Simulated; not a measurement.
Zr₃Si₂: computed properties

Method: DFT PBE, scalar-relativistic, plane waves, PAW.

Cutoff 420 eV; k points 6×6×10 on the computed 10-atom cell (Γ-centred); Gaussian smearing, width 0.10 eV; no spin polarisation.

The structure is relaxed at this level of theory with its symmetry kept. Whether it is the stable form of this composition wasn't checked.

```xyz
10
Lattice="7.1215 0.0000 0.0000 0.0000 7.1215 0.0000 0.0000 0.0000 3.6949" Properties=species:S:1:pos:R:3 pbc="T T T"
Zr    1.2401    4.8008    1.8474
Zr    5.8814    2.3207    1.8474
Zr    2.3207    1.2401    1.8474
Zr    4.8008    5.8814    1.8474
Zr    0.0000    0.0000    0.0000
Zr    3.5607    3.5607    0.0000
Si    4.4324    0.8717    0.0000
Si    2.6890    6.2498    0.0000
Si    6.2498    4.4324    0.0000
Si    0.8717    2.6890    0.0000
```

| Item | Value |
| --- | --- |
| Space group | P4/mbm (No. 127) |
| Volume per atom | 18.74 Å³ |
| Formation energy from the elements' standard states (uncorrected) | -0.897 eV/atom |
| Kohn–Sham band gap | none (metal) |
| Density of states at the Fermi level | 8.56 states/eV per cell |
| Löwdin character within 0.5 eV of the Fermi level | Zr 4d 82 %, Si 3p 8 %, unprojected 5 % |
| Bulk modulus | 131 GPa |
| Its pressure derivative | 4.0 |
| Bader charges (e) | Zr (4 in the cell) 1.09, Zr (2 in the cell) 0.82, Si (4 in the cell) -1.50 |

Timing: 11 of the runs behind this (inputs of 2 to 10 atoms) needed 1.4 s to 2.2 min of wall time each (median 94 s), on 1 to 2 threads of Arm Neoverse V1 (where recorded). Of these: PBE fixed-volume relaxation (7 runs), 91 s to 2.1 min each on 2 threads; PBE cell relaxation, 2.2 min on 2 threads; PBE single point, 2.2 min on 2 threads. This isn't a like-for-like benchmark. Some hosts were shared, and the program was a development build.
